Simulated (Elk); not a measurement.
**Polar Kerr spectrum of TlFeSe₂ (I-4m2)**

```
Tl Fe Se
1.0
    -1.88680    1.88680    7.14187
     1.88680   -1.88680    7.14187
     1.88680    1.88680   -7.14187
Tl Fe Se
1 1 2
Direct
  0.00000 0.00000 0.00000
  0.25000 0.75000 0.50000
  0.64791 0.64791 0.00000
  0.35209 0.35209 0.00000
```

Geometry: a structure from the Materials Project; nothing is relaxed.

Settings: LDA, 8×8×8 k mesh, Fermi–Dirac smearing of 0.1 eV. Elk is version 11.2.3 with local patches, all-electron APW+lo. Site moments are integrated in spheres about the atoms. Seed fields start moments on Fe2↑.

Spin–orbit coupling is on, with moments along z. The ground state is converged again, to looser thresholds, on a 12×12×12 mesh, where the moments are read and the optical conductivity of independent particles is summed with a Lorentzian width of 0.5 eV and a Drude term of the same width. θ + iε = −σxy/(σxx √(1 + 4πiσxx/ω)) for light along z, polarised along x, and the spin magnetisation along +z, which has the majority spins' angular momentum along −z.

```tsv
ħω (eV)	rotation θ (°)	ellipticity ε (°)	Re σxx (10¹⁵ s⁻¹)	ω Im σxy (10³⁰ s⁻²)
0.40	-0.019	+0.061	3.52	0.000
0.70	-0.049	+0.126	2.73	+0.008
1.00	-0.123	+0.174	2.25	+0.021
1.30	-0.232	+0.190	2.04	+0.029
1.60	-0.353	+0.135	2.05	+0.044
1.90	-0.452	+0.043	2.19	+0.073
2.20	-0.546	-0.149	2.42	+0.168
2.49	-0.460	-0.431	2.73	+0.333
2.79	-0.169	-0.580	3.00	+0.399
3.09	+0.145	-0.466	3.17	+0.234
3.39	+0.240	-0.157	3.26	-0.017
3.69	+0.050	+0.055	3.39	-0.068
3.99	-0.184	+0.018	3.53	+0.117
4.29	-0.305	-0.173	3.53	+0.365
4.59	-0.262	-0.408	3.43	+0.472
4.89	-0.040	-0.610	3.31	+0.370
5.19	+0.343	-0.575	3.18	-0.007
5.49	+0.577	-0.227	3.08	-0.379
5.79	+0.445	+0.168	3.04	-0.463
6.09	+0.105	+0.261	3.10	-0.246
6.39	-0.103	+0.116	3.23	+0.020
6.68	-0.139	-0.078	3.30	+0.193
6.98	-0.037	-0.225	3.32	+0.182
```

Problem. What spin and orbital moments go with this spectrum?

Solution. Site moments (μB): Tl1 0.02, Fe2 2.70, Se3 0.07, Se4 0.07. Cell moment 3.29 μB. Orbital moments in the spheres (μB, signed like the spin moments): Tl1 -0.002, Fe2 +0.107, Se3 -0.004, Se4 -0.004.

Elk makes no search for lower states. An unnamed-code run of the same cell ends with similar spin moments, but no second code checked the orbital moments or the optical spectrum, which moves with the basis, the empty states and the mesh. Elk adds the coupling by second variation, which makes splittings of heavy p states low. None of this fixes the real material's magnetic order: only patterns that fit the cell were computed, at zero temperature, with a functional that can overstate moments.

A run of the Elk calculation behind this (4 atoms in its input) took 70 min of wall time on 2 threads of Intel Xeon Platinum 8259CL (Skylake/Cascade Lake). Command: `OMP_NUM_THREADS=2 elk`. The host was shared, so the time is rough.
